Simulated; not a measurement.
input.yaml

```yaml
crystal:
  lattice:
    - [3.9200001806, 0.0, 0.0]
    - [-1.9600000903, 3.3948197393, 0.0]
    - [0.0, 0.0, 5.41]
  atoms:
    - { symbol: Te, position: [0.3333333333, 0.6666666667, 0.25] }
    - { symbol: Te, position: [0.6666666667, 0.3333333333, 0.75] }
    - { symbol: Rh, position: [0.0, 0.0, 0.0] }
basis:
  ecutwfc: 420
kpoints:
  mp_grid: { grid: [12, 12, 8] }
hamiltonian:
  xc: pbe
  dispersion: d3bj
scf:
  occupations: { method: gaussian, width: 0.1 }
output:
  forces: true
  stress: true
  eigenvalues: true
  populations: true
```

Launched with
```bash
dft run input.yaml --threads 1 --pin off --max-ram 2560MiB --backend cpu --events-out ev --progress --plain --runs-dir out
```

Method: DFT PBE+D3(BJ), scalar-relativistic, plane waves, PAW.

From the run's log, abridged (final results; tables in files aren't shown):

```
SCF 1 converged in 6 iterations: F = -20365.491044 eV  dr2 = 3.10e-8
SCF converged after 6 iterations
Free energy (F): -20365.491044 eV
Harris-Foulkes:  -20365.491044 eV  (|F-HF|=2.07e-8)
Internal energy: -20365.481279 eV  (E = F + TS)
E sigma→0 (E₀):  -20365.486161 eV
Entropy (-TS):   -0.009765 eV (-3.255 meV/atom)
Fermi energy:    12.787027 eV
--- Per-component energies (eV) ---
  E_band       = -640.147531
  E_kinetic    = 939.082141
  E_local      = -4698.368413  (includes V_loc(G=0)·N_el)
  E_nonlocal   = -264.312098
  E_hartree    = 2453.111801
  E_xc         = -471.812729
  E_vxc        = -488.747846  (∫ρ·V_xc dr)
  E_paw        = -12913.555110  (= ΣΔE_a)
  E_vpaw       = -1034.033174  (= ΣTr[D̂ρ^β])
  E_aug_tail   = 0.000524  (compensation charges beyond the density's cutoff)
  E_ewald      = -5408.057249
  E_disp       = -1.570147  (pairwise vdW)
  E_smearing   = -0.009765  (= −TS)
--- Forces (eV/Å), atoms counted from 1 ---
  atom   1  Te     0.00000000     0.00000000     0.36777486
  atom   2  Te     0.00000000     0.00000000    -0.36777486
  atom   3  Rh     0.00000000     0.00000000     0.00000000
--- Stress (GPa, compression-positive) ---
        0.409105       0.000000       0.000000
        0.000000       0.409105       0.000000
        0.000000       0.000000      -0.453054
  P = ⅓ Tr σ = 0.1217 GPa (1.217 kbar)
--- Band table (eV; the first three rows and the last of 131) ---
  k-point 0: bands = ["-65.3977", "-33.3548", "-33.3548", "-33.3066", "-24.2463", "-24.2463", "-24.2347", "-24.2342", "-24.2239", "-24.2239", "-24.2209", "-24.2209", "-24.2168", "-24.2168", "-0.4641", "2.5308", "6.9238", "8.4652", "8.4652", "10.6126", "10.6126", "11.6545", "13.2949", "13.2949", "14.8273", "15.0269", "15.0269", "16.7196", "19.2875", "19.9339"]
  k-point 1: bands = ["-65.3977", "-33.3548", "-33.3548", "-33.3066", "-24.2455", "-24.2455", "-24.2348", "-24.2342", "-24.2250", "-24.2250", "-24.2213", "-24.2213", "-24.2162", "-24.2162", "-0.3985", "2.3244", "7.2134", "8.4772", "8.4772", "10.6084", "10.6084", "11.6338", "13.1885", "13.1885", "14.5018", "15.1743", "15.1743", "16.8133", "19.5345", "19.8690"]
  k-point 2: bands = ["-65.3977", "-33.3548", "-33.3548", "-33.3066", "-24.2432", "-24.2432", "-24.2349", "-24.2340", "-24.2278", "-24.2278", "-24.2219", "-24.2219", "-24.2151", "-24.2151", "-0.2073", "1.8444", "7.9260", "8.5069", "8.5069", "10.5990", "10.5990", "11.5443", "12.9709", "12.9709", "13.7746", "15.5053", "15.5053", "17.1180", "19.6930", "19.6930"]
  k-point 130: bands = ["-65.3974", "-33.3599", "-33.3599", "-33.3064", "-24.2410", "-24.2410", "-24.2374", "-24.2349", "-24.2263", "-24.2263", "-24.2180", "-24.2165", "-24.2165", "-24.2140", "1.7903", "1.7903", "7.6355", "7.6355", "8.4610", "9.4805", "10.0663", "10.0663", "10.8853", "11.5723", "11.5723", "15.7994", "15.7994", "20.0156", "20.0156", "20.5589"]
--- Löwdin populations: 3 sites ---
  site symbol q [e]
     0     Te     15.8761
     1     Te     15.8761
     2     Rh     17.0348
  spilling = 0.004346 (of n_electrons = 49.000000)
```

The run converged.

It took 15 s on 1 thread of Arm Neoverse V2 (shared host), peak memory 0.47 GiB.